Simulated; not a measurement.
**BePd: do energies and stresses tell the same story?**

These are results of DFT PBEsol, scalar-relativistic, plane waves, PAW, not measurements.

Cutoff 420 eV; k points 14×14×14 on the computed 2-atom cell (Γ-centred); Gaussian smearing, width 0.10 eV; no spin polarisation.

Relaxed cell: Pm-3m, a = 2.798 Å, b = 2.798 Å, c = 2.798 Å, α = 90.00°, β = 90.00°, γ = 90.00°, 2 atoms in the primitive cell. Whether it is the stable form of this composition wasn't checked.

Energies at zero smearing and pressures from the stress tensor, at volumes with shape and atoms relaxed:
```csv
V (Å³/atom),E − E(first) (meV/atom),P (GPa)
10.291,0.00,13.62
10.620,-20.06,6.23
10.948,-26.19,-0.01
11.277,-20.56,-5.29
11.605,-4.99,-9.76
```

Question: Check P = −dE/dV between neighbouring volumes, and get the bulk modulus from the pressures alone.

Answer: With 1 eV/Å³ = 160.2 GPa:
| middle V (Å³/atom) | −ΔE/ΔV (GPa) | mean P (GPa) |
| --- | --- | --- |
| 10.456 | 9.784 | 9.923 |
| 10.784 | 2.993 | 3.108 |
| 11.112 | -2.748 | -2.653 |
| 11.441 | -7.597 | -7.525 |

The two differ by 0.14 GPa at most. The mean of two end pressures misses the average over a step by about ΔV² P″/12, up to 0.10 GPa here; with that taken off 0.04 GPa remains. The stress is the derivative of the free energy, not of the energy at zero smearing, and with free energies 0.00 GPa remains. Around V = 10.948 Å³/atom, the two neighbours give B = −V ΔP/ΔV = 10.948 × 11.52 / 0.657 = 192.1 GPa, against B0 = 191.0 GPa from the Birch–Murnaghan fit of the energies.

Wall times with 2 atoms in the input, where recorded: PBEsol single point (5 runs), 3 to 18 s each; PBEsol cell relaxation, 10 s. They ran on one thread of Arm Neoverse V1. Launch command of the longest: `dft run input.yaml --threads 1 --pin off --max-ram 2560MiB --backend cpu --events-out ev --progress --plain --runs-dir out`. Each time covers all that its run computed. The hosts were shared, so the times are rough. The program was a development build.
